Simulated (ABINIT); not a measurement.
The system is Te2Pd (Merenskyite).

```xyz
3
Lattice="4.0365 0.0000 0.0000 -2.0183 3.4957 0.0000 0.0000 0.0000 5.1262" Properties=species:S:1:pos:R:3 pbc="T T T"
Te    2.0183    1.1652    3.8446
Te    0.0000    2.3305    1.2815
Pd    0.0000    0.0000    0.0000
```

Base run:

| Item | Value |
| --- | --- |
| Program | ABINIT 10.8.3 (patched build) |
| Functional | revPBE |
| Potentials or basis | JTH PAW PBE v2.0 |
| Cutoff | 707 eV |
| k mesh | 8 × 8 × 5 |
| Occupations | fermi-dirac, width 0.05 eV |
| Spin | no spin polarisation |

Its results: band gap on the k mesh none (metal or under the smearing width); pressure 9.2 GPa; largest force 1.134 eV/Å.

**Question.** After a change of settings the same cell gave: band gap on the k mesh none (metal or under the smearing width); pressure 9.7 GPa; largest force 1.156 eV/Å. Which change was it?
A. functional from revPBE to PW91
B. functional from revPBE to PBE; potentials or basis from JTH PAW PBE v2.0 to SPMS NC PBE v1.0; valence electrons from 30 to 50
C. functional from revPBE to PBE; potentials or basis from JTH PAW PBE v2.0 to PseudoDojo NC SR PBE v0.4.1 standard; cutoff from 707 eV to 1116 eV; valence electrons from 30 to 50
D. functional from revPBE to RPBE

**Answer.** D.

Caveats: the PAW data sets were made with another functional, which shifts forces and pressure a little; the cell's inner coordinates are idealised or old, which leaves forces on the atoms.

Timing: 14 timed runs behind this (inputs of 3 atoms) took 94 s to 10 min of wall time each (median 1.9 min), on one thread of Arm Neoverse V2 or Intel Xeon 6975P-C (Granite Rapids). For example: RPBE single point, 94 s; revPBE single point, 94 s; PW91 single point, 2 min; PBE single point (6 runs), 1.9 to 10 min each. Launch command: `abinit run.abi > log 2>&1`. This isn't a like-for-like benchmark. The hosts were shared with other jobs, which can slow a run.
